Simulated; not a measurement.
## Sensitivity of the gradients in Li2Se with Cu replacing Li to the input

This input was run with an electronic-structure code:

```yaml
crystal:
  lattice:
    - [0.0, 5.9520885296, 5.9520885296]
    - [5.9520885296, 0.0, 5.9520885296]
    - [5.9520885296, 5.9520885296, 0.0]
  atoms:
    - { symbol: Cu, position: [0.375, 0.375, 0.375] }
    - { symbol: Li, position: [0.375, 0.375, 0.875] }
    - { symbol: Li, position: [0.375, 0.875, 0.375] }
    - { symbol: Li, position: [0.375, 0.875, 0.875] }
    - { symbol: Li, position: [0.875, 0.375, 0.375] }
    - { symbol: Li, position: [0.875, 0.375, 0.875] }
    - { symbol: Li, position: [0.875, 0.875, 0.375] }
    - { symbol: Li, position: [0.875, 0.875, 0.875] }
    - { symbol: Li, position: [0.125, 0.125, 0.125] }
    - { symbol: Li, position: [0.125, 0.125, 0.625] }
    - { symbol: Li, position: [0.125, 0.625, 0.125] }
    - { symbol: Li, position: [0.125, 0.625, 0.625] }
    - { symbol: Li, position: [0.625, 0.125, 0.125] }
    - { symbol: Li, position: [0.625, 0.125, 0.625] }
    - { symbol: Li, position: [0.625, 0.625, 0.125] }
    - { symbol: Li, position: [0.625, 0.625, 0.625] }
    - { symbol: Se, position: [0.0, 0.0, 0.0] }
    - { symbol: Se, position: [0.0, 0.0, 0.5] }
    - { symbol: Se, position: [0.0, 0.5, 0.0] }
    - { symbol: Se, position: [0.0, 0.5, 0.5] }
    - { symbol: Se, position: [0.5, 0.0, 0.0] }
    - { symbol: Se, position: [0.5, 0.0, 0.5] }
    - { symbol: Se, position: [0.5, 0.5, 0.0] }
    - { symbol: Se, position: [0.5, 0.5, 0.5] }
kpoints:
  mp_grid: { grid: [3, 3, 3] }
scf:
  occupations: { method: fermi_dirac, width: 0.3 }
hamiltonian:
  xc: pbe
  pseudopotentials: { kind: paw }
output:
  forces: true
  stress: true
  populations: true
  efg:
    quadrupole_moments_barn: { Cu: -0.22, Li: -0.0401 }
    contact_densities: true
```

It converged. Of its output the block on the nuclei alone is shown, without the SCF iterations, energies, forces and stress (one atom of each set):

```
--- PAW observables at the nuclei: V_zz in 10²¹ V/m², potentials from the cell's mean, atoms counted from 1 ---
  atom   1  Cu V_zz =    -0.000000   η = 0.0000   by run symmetry: forbidden   C_q = +0.0000 MHz
            electrostatic potential = -3751.676566 V   contact ρ = 147543.159047 e/Å³
  atom   2  Li V_zz =    +0.003115   η = 0.5024   by run symmetry: allowed   C_q = -0.0030 MHz
            electrostatic potential = -166.412494 V   contact ρ = 94.484360 e/Å³
  atom   8  Li V_zz =    -0.000000   η = 0.0000   by run symmetry: forbidden   C_q = +0.0000 MHz
            electrostatic potential = -166.434717 V   contact ρ = 94.481664 e/Å³
  atom   9  Li V_zz =    +0.000000   η = 0.0000   by run symmetry: forbidden   C_q = -0.0000 MHz
            electrostatic potential = -166.434609 V   contact ρ = 94.480746 e/Å³
  atom  10  Li V_zz =    -0.011039   η = 0.7406   by run symmetry: allowed   C_q = +0.0107 MHz
            electrostatic potential = -166.419687 V   contact ρ = 94.469969 e/Å³
  atom  16  Li V_zz =    -0.000000   η = 0.0000   by run symmetry: forbidden   C_q = +0.0000 MHz
            electrostatic potential = -166.177799 V   contact ρ = 94.481660 e/Å³
  atom  17  Se V_zz =    -0.140604   η = 0.0000   by run symmetry: allowed
            electrostatic potential = -4706.985599 V   contact ρ = 262865.362580 e/Å³
  atom  20  Se V_zz =    +8.548456   η = 0.0000   by run symmetry: allowed
            electrostatic potential = -4706.775432 V   contact ρ = 262866.537169 e/Å³
```

**Question.** Can these gradients be trusted, and how do they compare with a run on standard settings?

**Answer.** Not as converged values. Against the standard input the change is `scf.occupations.width`: 0.01 → 0.3. A site carries the number of its first atom; V_zz in 10²¹ V/m².

```csv
site,atom,V_zz standard,η standard,V_zz here,η here
Cu,1,0.00,–,0.00,–
Se17,17,-0.11,0.00,-0.14,0.00
Se20,20,8.45,0.00,8.55,0.00
```

The largest change of V_zz is on Se20, from 8.45 to 8.55. In per cent, |V_zz| changes by +1 on Se (all sites that start above 0.5). Other sites with |V_zz| of 0.02 or less aren't listed. SCF iterations: 7 and 7. In the changed run the smearing of 0.30 eV is wide against a gap of 2.4 eV, so its values aren't converged ones.

On the reference run: The defect repeats with the cell of 24 atoms, so it feels its images: sites between two images don't show the values beside a lone defect, and zeros or small values of η there can come from the images' arrangement. The neighbours have not yet relaxed around the defect (largest force 0.16 eV/Å), so a real crystal will differ.

Cost: of two timed runs behind this (inputs of 24 atoms), the shorter took 34 s of wall time and the longer 37 s, on one thread of Arm Neoverse V1. Launch command: `dft run input.yaml --threads 1 --pin off --max-ram 2560MiB --backend cpu --events-out ev --progress --plain --runs-dir out`. The hosts were shared, so the times are rough. The program was a development build.
